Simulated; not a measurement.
**GaP (F-43m): Pb in place of Ga**

What happens around Pb in place of Ga in GaP (F-43m)? The defect sits in a supercell of 32 host atoms, whose cell is held, in several charge states.

All numbers below are computed with an electronic-structure code (DFT PBEsol, scalar-relativistic, plane waves, PAW).

3 further runs of the same task are left out: 3 set aside as unsound or not needed. Runs told in other sessions of the task aren't counted.

**1. Starting point**

The cell holds 32 atoms (Ga15P16Pb): a = 9.420 Å, b = 9.420 Å, c = 9.420 Å, α = 109.47°, β = 109.47°, γ = 109.47°.

The coordinates of this cell stand in the input of its own run.

The host was relaxed before at PBEsol: a = 5.438 Å, b = 5.438 Å, c = 5.438 Å, α = 90.00°, β = 90.00°, γ = 90.00° (conventional cell), 20.106 Å³/atom.

Places, in fractions of the supercell: Pb in place of Ga at (0.250, 0.250, 0.500). The start keeps the symmetry of the ideal site.

**2. Band edges of the host over the zone**

Input file input.yaml:

```yaml
crystal:
  lattice:
    - [0.0, 2.7192244558, 2.7192244558]
    - [2.7192244558, 0.0, 2.7192244558]
    - [2.7192244558, 2.7192244558, 0.0]
  atoms:
    - { symbol: Ga, position: [0.0, 0.0, 0.0] }
    - { symbol: P, position: [0.25, 0.25, 0.25] }
basis:
  ecutwfc: 420
  xc_grid: 2
kpoints:
  mp_grid: { grid: [8, 8, 8] }
  band_path: { path: [VBM, CBM], npoints: 2 }
hamiltonian:
  xc: pbesol
scf:
  occupations: { method: gaussian, width: 0.02 }
output:
  forces: true
  stress: true
  eigenvalues: true
```

Launch:

```sh
$ dft run input.yaml --threads 8 --pin off --max-ram 16384MiB --backend cpu --events-out ev --progress --plain --runs-dir out
```

The program printed (excerpt; [...] marks lines left out):

```text
Warning: RAYON_NUM_THREADS=8 ignored (pool sized by the plan → 8); use --threads N
[...]
Pseudopotentials: kind: paw
Pseudopotential: Ga, paw, valence charge 13, recommended cutoff 420 eV (normal), Ga.paw
Pseudopotential: P, paw, valence charge 5, recommended cutoff 420 eV (normal), P.paw
Functional definition: PBEsol
[...]
Crystal: 2 atoms, lattice volume = 40.213 Å³
Basis set: ecut = 420 eV, 749 PW (Γ), exchange–correlation on 54×54×54 points (8 copies of the dense FFT grid, shifted against one another)
Bands: 13, of which v1, the nominal top of the filled ones, is band 9 counted from 1 (8 counted from 0)
Symmetry: 24 space group operations
Space group: F-43m (ITA 216), of the structure as read, at distance tolerance 3.4e-5 Å
k-points: 29 of 512 (time reversal used)
[...]
SCF iter   1: F=—  HF=-4484.059767 eV  |F-HF|=—  |Δ(HF+E_count)|=         —  Δρ=4.45e-3  dr2=1.29e-2  ethr=1.77e-3  ⟨swp⟩=6.6  Hψ=2576  notcnv=0
[...]
SCF iter   6: F=-4484.054763 eV  HF=-4484.054764 eV  |F-HF|=1.19e-8  |Δ(HF+E_count)|=   3.49e-7  Δρ=7.62e-6  dr2=1.22e-8  ethr=5.56e-10  ⟨swp⟩=7.0  Hψ=1998  notcnv=0
[...]
NSCF: frozen V_eff on 16 k-points
NSCF: frozen V_eff on 16 k-points
NSCF: frozen V_eff on 16 k-points
NSCF: frozen V_eff on 16 k-points
NSCF: frozen V_eff on 1 k-points
NSCF: frozen V_eff on 5 k-points
NSCF: frozen V_eff on 16 k-points
NSCF: frozen V_eff on 11 k-points
NSCF: frozen V_eff on 4 k-points
NSCF: frozen V_eff on 13 k-points
NSCF: frozen V_eff on 6 k-points
NSCF: frozen V_eff on 5 k-points
NSCF: frozen V_eff on 14 k-points
NSCF: frozen V_eff on 10 k-points
NSCF: frozen V_eff on 3 k-points
NSCF: frozen V_eff on 8 k-points
NSCF: frozen V_eff on 7 k-points
NSCF: frozen V_eff on 6 k-points
NSCF: frozen V_eff on 4 k-points
NSCF: frozen V_eff on 4 k-points
NSCF: frozen V_eff on 2 k-points
NSCF: frozen V_eff on 3 k-points
SCF converged after 6 iterations
Free energy (F): -4484.054763 eV
[...]
E sigma→0 (E₀):  -4484.054763 eV
Fermi energy:    7.829391 eV
[...]
--- Forces (eV/Å), atoms counted from 1 ---
  atom   1  Ga     0.00000000    -0.00000000     0.00000000
  atom   2  P     -0.00000000     0.00000000    -0.00000000
[...]
--- Stress (GPa, compression-positive) ---
        0.001039       0.000000      -0.000000
        0.000000       0.001039       0.000000
        0.000000       0.000000       0.001039
  P = ⅓ Tr σ = 0.0010 GPa (0.010 kbar)
--- Band table (eV; the first three rows and the last of 29) ---
  k-point 0: bands = ["-7.4868", "-7.4868", "-7.4868", "-7.3847", "-7.3847", "-5.4913", "7.0792", "7.0792", "7.0792", "8.8773", "10.8952", "10.8952", "10.8952"]
[...]
```

It took 1.4 s on 8 threads of AMD EPYC 7B13 (Zen 3), shared host; peak memory 0.41 GiB.

Read off: volume 20.106 Å³/atom, pressure 0.00 GPa, mesh gap 1.50 eV.

The search over the zone gives a gap of 1.45 eV.

**3. Dielectric tensors of the host, without U**

Input file input.yaml:

```yaml
crystal:
  lattice:
    - [0.0, 2.7192244558, 2.7192244558]
    - [2.7192244558, 0.0, 2.7192244558]
    - [2.7192244558, 2.7192244558, 0.0]
  atoms:
    - { symbol: Ga, position: [0.0, 0.0, 0.0] }
    - { symbol: P, position: [0.25, 0.25, 0.25] }
basis:
  ecutwfc: 420
kpoints:
  mp_grid: { grid: [6, 6, 6] }
hamiltonian:
  xc: pbesol
scf:
  occupations: { method: fixed }
output: {}
phonons:
  method: dfpt
  dielectric: true
  rigid_motions: translations
```

Launch:

```sh
$ dft run input.yaml --threads 8 --pin off --max-ram 16384MiB --backend cpu --events-out ev --progress --plain --runs-dir out
```

The program printed:

```text
Warning: RAYON_NUM_THREADS=8 ignored (pool sized by the plan → 8); use --threads N
Engine: dft, x86_64-unknown-linux-gnu
Pseudopotentials: kind: paw
Pseudopotential: Ga, paw, valence charge 13, recommended cutoff 420 eV (normal), Ga.paw
Pseudopotential: P, paw, valence charge 5, recommended cutoff 420 eV (normal), P.paw
Functional definition: PBEsol
  exchange = pbesol_x
  correlation = pbesol_c
Crystal: 2 atoms, lattice volume = 40.213 Å³
Basis set: ecut = 420 eV, 749 PW (Γ), exchange–correlation on 54×54×54 points (8 copies of the dense FFT grid, shifted against one another)
Bands: 13, of which v1, the nominal top of the filled ones, is band 9 counted from 1 (8 counted from 0)
Symmetry: 24 space group operations
k-points: 46 of 216 (irreducible under 4 space group operations, time reversal used)
Non-local potential: Ga, projectors of the file, l = 0: 2, l = 1: 2, l = 2: 3, l = 3: 1
Non-local potential: P, projectors of the file, l = 0: 2, l = 1: 2, l = 2: 2
PAW form: soft (Blöchl's): semilocal exchange-correlation on the pseudo side does not see the compensation charge
PAW frozen core: Ga, regenerated for the run's functional, and the local potential with it (the file was generated under x = pbe(κ = 0.804, μ = 0.2195149727645171), c = pbe(β = 0.06672455060314922))
PAW frozen core: P, regenerated for the run's functional, and the local potential with it (the file was generated under x = pbe(κ = 0.804, μ = 0.2195149727645171), c = pbe(β = 0.06672455060314922))
PAW one-centre angular grid: Ga, 590 points (default); XC on 64 Gauss nodes
PAW one-centre angular grid: P, 110 points (default); XC on 64 Gauss nodes
Initial density: superposition of atomic densities (neutral atoms: chi_scale 0, normalization atom), corrected by the library's trained network
Initial wavefunctions: pseudopotential atomic-orbital guess
Functional: x = pbesol(κ = 0.804, μ = 0.12345679012345678), c = pbesol(β = 0.046)
SCF iter   1: F=—  HF=-4484.044345 eV  |F-HF|=—  |Δ(HF+E_count)|=         —  Δρ=4.09e-3  dr2=1.10e-2  ethr=1.77e-3  ⟨swp⟩=5.0  Hψ=3164  notcnv=0  defer=82
preconditioner: auto → none  [insulator: Δε(μ)=1.438 eV  Ē_g=15.461 eV  n_scr=14 (ndim 8)  ℏωp=24.8 eV  f_vac=0.011  ε∞_Penn≈3.6]
SCF iter   2: F=—  HF=-4484.040061 eV  |F-HF|=—  |Δ(HF+E_count)|=   4.28e-3  Δρ=1.62e-3  dr2=8.29e-4  ethr=6.12e-5  ⟨swp⟩=3.0  Hψ=1278  notcnv=0  defer=88
SCF iter   3: F=—  HF=-4484.039914 eV  |F-HF|=—  |Δ(HF+E_count)|=   1.47e-4  Δρ=4.69e-4  dr2=9.79e-5  ethr=4.61e-6  ⟨swp⟩=2.6  Hψ=1151  notcnv=0  defer=87
SCF iter   4: F=—  HF=-4484.039887 eV  |F-HF|=—  |Δ(HF+E_count)|=   2.62e-5  Δρ=2.34e-4  dr2=1.51e-5  ethr=5.44e-7  ⟨swp⟩=2.0  Hψ=1074  notcnv=0  defer=85
SCF iter   5: F=—  HF=-4484.039895 eV  |F-HF|=—  |Δ(HF+E_count)|=   7.94e-6  Δρ=3.59e-5  dr2=2.74e-7  ethr=8.41e-8  ⟨swp⟩=2.0  Hψ=748  notcnv=0  defer=72
SCF iter   6: F=—  HF=-4484.039897 eV  |F-HF|=—  |Δ(HF+E_count)|=   1.27e-6  Δρ=8.44e-6  dr2=1.49e-8  ethr=1.52e-9  ⟨swp⟩=2.0  Hψ=1006  notcnv=0  defer=72
SCF iter   7: F=—  HF=-4484.039897 eV  |F-HF|=—  |Δ(HF+E_count)|=   7.14e-9  Δρ=1.63e-6  dr2=4.93e-10  ethr=8.30e-11  ⟨swp⟩=2.0  Hψ=992  notcnv=0  defer=73
SCF iter   8: F=-4484.039897 eV  HF=-4484.039897 eV  |F-HF|=1.82e-12  |Δ(HF+E_count)|=  3.64e-12  Δρ=1.46e-7  dr2=5.25e-12  ethr=1.00e-12  ⟨swp⟩=11.2  Hψ=4147  notcnv=0
SCF 1 converged in 8 iterations: F = -4484.039897 eV  dr2 = 5.25e-12
NSCF: frozen V_eff on 2 k-points
DFPT response loops at Γ: preconditioner auto → none (the input reference at scf.mixing.eps_inf says where Resta's filter doesn't serve); β = 0.50; Broyden in place of MSR1
── the response to a field inside a basis, on 8×8×8 k-points: an SCF that follows is theirs, and a resumed run solves both again ──
Bands: 10, of which v1, the nominal top of the filled ones, is band 9 counted from 1 (8 counted from 0)
k-points: 60
Initial density: handed on by an earlier stage of this run
Initial wavefunctions: pseudopotential atomic-orbital guess (no wavefunctions were taken with the density)
Eigensolver: Dense (60 Hₖ)
SCF iter   1: F=—  HF=-4484.056383 eV  |F-HF|=—  |Δ(HF+E_count)|=         —  Δρ=4.41e-4  dr2=1.23e-4  ethr=1.00e-1
preconditioner: auto → none  [insulator: Δε(μ)=1.600 eV  Ē_g=13.135 eV  n_scr=14 (ndim 8)  ℏωp=24.8 eV  f_vac=0.005  ε∞_Penn≈4.6]
SCF iter   2: F=—  HF=-4484.056347 eV  |F-HF|=—  |Δ(HF+E_count)|=   3.60e-5  Δρ=1.55e-4  dr2=6.96e-6  ethr=6.82e-7
SCF iter   3: F=—  HF=-4484.056347 eV  |F-HF|=—  |Δ(HF+E_count)|=   4.23e-9  Δρ=7.09e-5  dr2=1.44e-6  ethr=3.87e-8
SCF iter   4: F=—  HF=-4484.056347 eV  |F-HF|=—  |Δ(HF+E_count)|=   2.23e-7  Δρ=2.15e-5  dr2=1.26e-7  ethr=8.01e-9
SCF iter   5: F=-4484.056347 eV  HF=-4484.056347 eV  |F-HF|=1.83e-9  |Δ(HF+E_count)|=   1.13e-7  Δρ=3.70e-6  dr2=2.77e-9  ethr=6.99e-10
SCF 1 converged in 5 iterations: F = -4484.056347 eV  dr2 = 2.77e-9
DFPT response loops at Γ: mixed as the last ones told, above
WARN: field response: ε∞ stands inside a basis, on 8×8×8 points; the force constants stand on the 6×6×6 k-mesh, whose period is 9.67 times the interband length at k = (0.0000, 0.0000, 0.0000), direct gap 1.796 eV, under 14: take them and everything formed from them as unconverged, and compare with a denser kpoints.mp_grid
SCF converged after 8 iterations
Free energy (F): -4484.039897 eV
Harris-Foulkes:  -4484.039897 eV  (|F-HF|=1.82e-12)
Internal energy: -4484.039897 eV  (E = F + TS)
E sigma→0 (E₀):  -4484.039897 eV
Fermi energy:    7.086097 eV
--- Per-component energies (eV) ---
  E_band       = -59.042741
  E_kinetic    = 186.358148
  E_local      = -2197.407318  (includes V_loc(G=0)·N_el)
  E_nonlocal   = 460.135659
  E_hartree    = 1014.976625
  E_xc         = -129.761077
  E_vxc        = -119.129755  (∫ρ·V_xc dr)
  E_paw        = -2503.697265  (= ΣΔE_a)
  E_vpaw       = -418.952532  (= ΣTr[D̂ρ^β])
  E_aug_tail   = -0.000101  (compensation charges beyond the density's cutoff)
  E_ewald      = -1315.553641
  E_core_change = 0.909074  (= ΣΔE_core)
  E_smearing   = -0.000000  (= −TS)
  E_closure    = 0.000000  (closes the sum)
  Σ components = -4484.039897   (vs F -4484.039897, Δ=0.00e0)
--- Band table (eV; the first three rows and the last of 46) ---
  k-point 0: bands = ["-7.4874", "-7.4874", "-7.4874", "-7.3855", "-7.3855", "-5.4859", "7.0861", "7.0861", "7.0861", "8.8823", "10.8973", "10.8973", "10.8973"]
  k-point 1: bands = ["-7.5111", "-7.4793", "-7.4793", "-7.3854", "-7.3854", "-5.1248", "4.6629", "6.7054", "6.7054", "9.4488", "11.4546", "11.4546", "12.0499"]
  k-point 2: bands = ["-7.5525", "-7.4664", "-7.4664", "-7.3818", "-7.3818", "-4.1612", "1.8059", "6.1606", "6.1606", "8.9141", "11.8224", "11.8224", "14.5905"]
  k-point 45: bands = ["-7.5821", "-7.4522", "-7.4338", "-7.3969", "-7.3777", "-2.6974", "0.6117", "3.3105", "4.5508", "10.9350", "11.5319", "13.3763", "14.8107"]
--- Phonons (Γ-DFPT): 2 representative perturbations + reference, on 46 of 216 k-points (Σ response iterations 6) ---
  k mesh reduced under 4 symmetry operations, with k and −k counted as one. Each operation leaves every solved perturbation unchanged. A smaller set is not considered because the run solves the response to a homogeneous field
  ASR residual: 3.743e-5 → 0.000e0 eV/Å²; symmetrization residual: 3.591e-6 eV/Å²
  ASR residual per site (eV/Å²): 7.76e-6 3.74e-5
  Γ frequencies (cm⁻¹): 0.00 0.00 0.00 357.41 357.41 357.41
  ε∞ (high-frequency dielectric tensor):
       10.631792     0.000000     0.000000
        0.000000    10.631792     0.000000
        0.000000     0.000000    10.631792
  ε⁰ (static dielectric tensor: ions relaxed, cell fixed):
       12.621023     0.000000     0.000000
        0.000000    12.621023     0.000000
        0.000000     0.000000    12.621023
  ε⁰ − ε∞ (ionic part):
        1.989231     0.000000     0.000000
        0.000000     1.989231     0.000000
        0.000000     0.000000     1.989231
  softest optical mode at Γ: 357.41 cm⁻¹; the repairs (sum rule, projections) moved no ω² at Γ by more than (0.72 cm⁻¹)²
  Born effective charges Z* (e; rows j = field, columns β = displacement):
    site 0:
         2.11038    0.00000   -0.00000
        -0.00000    2.11038    0.00000
         0.00000    0.00000    2.11038
    site 1:
        -2.11038   -0.00000    0.00000
         0.00000   -2.11038   -0.00000
        -0.00000   -0.00000   -2.11038
  Z* charge neutrality: 8.803e-5 e pre-enforcement
  solved inside a basis spanned on kpoints, on 8×8×8 k-points transformed towards the longest dipole: ε∞ is read to err by 2.9e-2, Z* by 1.4e-2 e (field_mesh: kpoints solves on kpoints); Z* is corrected for what the basis lacks
  optical modes at Γ without the LO–TO term, one row a degenerate level:
      ω (cm⁻¹)  modes    IR ((D/Å)²/amu)
        357.41      3            14.3731
  optical modes at Γ + LO–TO along q̂ = [1.0000, 0.0000, 0.0000]:
      ω (cm⁻¹)  modes    IR ((D/Å)²/amu)
        357.41      2             9.5820
        389.41      1             4.7910
  optical modes at Γ + LO–TO along q̂ = [0.0000, 1.0000, 0.0000]:
      ω (cm⁻¹)  modes    IR ((D/Å)²/amu)
        357.41      2             9.5820
        389.41      1             4.7910
  optical modes at Γ + LO–TO along q̂ = [0.0000, 0.0000, 1.0000]:
      ω (cm⁻¹)  modes    IR ((D/Å)²/amu)
        357.41      2             9.5820
        389.41      1             4.7910
```

It took 5.6 s on 8 threads of AMD EPYC 7B13 (Zen 3), shared host; peak memory 0.55 GiB.

ε∞ = 10.63 and ε0 = 12.62 (means of the diagonals); ε0 goes into the corrections for charged cells.

**4. The perfect crystal in the supercell of 32 atoms**

Input file input.yaml:

```yaml
crystal:
  lattice:
    - [-5.4384489115, 5.4384489115, -5.4384489115]
    - [-5.4384489115, -5.4384489115, 5.4384489115]
    - [5.4384489115, 5.4384489115, 5.4384489115]
  atoms:
    - { symbol: Ga, position: [0.25, 0.25, 0.5] }
    - { symbol: Ga, position: [0.0, 0.5, 0.5] }
    - { symbol: Ga, position: [0.0, 0.25, 0.75] }
    - { symbol: Ga, position: [0.75, 0.75, 0.5] }
    - { symbol: Ga, position: [0.75, 0.5, 0.75] }
    - { symbol: Ga, position: [0.75, 0.25, 0.0] }
    - { symbol: Ga, position: [0.5, 0.0, 0.5] }
    - { symbol: Ga, position: [0.5, 0.75, 0.75] }
    - { symbol: Ga, position: [0.5, 0.5, 0.0] }
    - { symbol: Ga, position: [0.5, 0.25, 0.25] }
    - { symbol: Ga, position: [0.25, 0.0, 0.75] }
    - { symbol: Ga, position: [0.25, 0.75, 0.0] }
    - { symbol: Ga, position: [0.25, 0.5, 0.25] }
    - { symbol: Ga, position: [0.0, 0.0, 0.0] }
    - { symbol: Ga, position: [0.0, 0.75, 0.25] }
    - { symbol: Ga, position: [0.75, 0.0, 0.25] }
    - { symbol: P, position: [0.0, 0.0, 0.25] }
    - { symbol: P, position: [0.75, 0.25, 0.25] }
    - { symbol: P, position: [0.75, 0.0, 0.5] }
    - { symbol: P, position: [0.5, 0.5, 0.25] }
    - { symbol: P, position: [0.5, 0.25, 0.5] }
    - { symbol: P, position: [0.5, 0.0, 0.75] }
    - { symbol: P, position: [0.25, 0.75, 0.25] }
    - { symbol: P, position: [0.25, 0.5, 0.5] }
    - { symbol: P, position: [0.25, 0.25, 0.75] }
    - { symbol: P, position: [0.25, 0.0, 0.0] }
    - { symbol: P, position: [0.0, 0.75, 0.5] }
    - { symbol: P, position: [0.0, 0.5, 0.75] }
    - { symbol: P, position: [0.0, 0.25, 0.0] }
    - { symbol: P, position: [0.75, 0.75, 0.75] }
    - { symbol: P, position: [0.75, 0.5, 0.0] }
    - { symbol: P, position: [0.5, 0.75, 0.0] }
basis:
  ecutwfc: 420
  xc_grid: 2
kpoints:
  mp_grid: { grid: [2, 2, 2], shift: [0.5, 0.5, 0.5] }
hamiltonian:
  xc: pbesol
scf:
  occupations: { method: gaussian, width: 0.02 }
output:
  forces: true
  stress: true
  eigenvalues: true
  write_density: true
  write_potential: true
  elf: true
  volumetric_format: npy
```

Launch:

```sh
$ dft run input.yaml --threads 8 --pin off --max-ram 16384MiB --backend cpu --events-out ev --progress --plain --runs-dir out
```

The program printed (excerpt; [...] marks lines left out):

```text
Warning: RAYON_NUM_THREADS=8 ignored (pool sized by the plan → 8); use --threads N
[...]
Pseudopotentials: kind: paw
Pseudopotential: Ga, paw, valence charge 13, recommended cutoff 420 eV (normal), Ga.paw
Pseudopotential: P, paw, valence charge 5, recommended cutoff 420 eV (normal), P.paw
Functional definition: PBEsol
[...]
Crystal: 32 atoms, lattice volume = 643.406 Å³
Basis set: ecut = 420 eV, 12623 PW (Γ), exchange–correlation on 128×128×128 points (8 copies of the dense FFT grid, shifted against one another)
Bands: 176, of which v1, the nominal top of the filled ones, is band 144 counted from 1 (143 counted from 0)
Symmetry: 384 space group operations
Space group: F-43m (ITA 216), of the structure as read, at distance tolerance 8.6e-5 Å
k-points: 2 of 8 (time reversal used)
[...]
SCF iter   1: F=—  HF=-71744.956935 eV  |F-HF|=—  |Δ(HF+E_count)|=         —  Δρ=4.77e-3  dr2=2.12e-1  ethr=1.77e-3  ⟨swp⟩=8.5  Hψ=1667  notcnv=0
[...]
SCF iter   7: F=-71744.884118 eV  HF=-71744.884118 eV  |F-HF|=2.44e-8  |Δ(HF+E_count)|=   4.52e-7  Δρ=2.17e-6  dr2=2.95e-8  ethr=3.47e-11  ⟨swp⟩=17.0  Hψ=3104  notcnv=0
[...]
SCF converged after 7 iterations
Free energy (F): -71744.884118 eV
[...]
E sigma→0 (E₀):  -71744.884118 eV
Fermi energy:    7.501880 eV
[...]
--- Forces (eV/Å), atoms counted from 1 ---
  atom   1  Ga     0.00000000    -0.00000000     0.00000000
  atom   2  Ga     0.00000000     0.00000000    -0.00000000
  atom   3  Ga     0.00000000     0.00000000     0.00000000
  atom   4  Ga     0.00000000     0.00000000    -0.00000000
  atom   5  Ga     0.00000000     0.00000000     0.00000000
  atom   6  Ga     0.00000000     0.00000000     0.00000000
  atom   7  Ga     0.00000000     0.00000000     0.00000000
  atom   8  Ga     0.00000000     0.00000000     0.00000000
[...]
--- Stress (GPa, compression-positive) ---
        0.037809       0.000000       0.000000
        0.000000       0.037809      -0.000000
        0.000000       0.000000       0.037809
  P = ⅓ Tr σ = 0.0378 GPa (0.378 kbar)
--- Band table (eV) ---
[...]
```

It took 5.8 s on 8 threads of AMD EPYC 7B13 (Zen 3), shared host; peak memory 1.5 GiB.

In short: volume 20.106 Å³/atom, pressure 0.04 GPa, gap on the mesh 2.18 eV.

(Continued in part 2 of 2.)
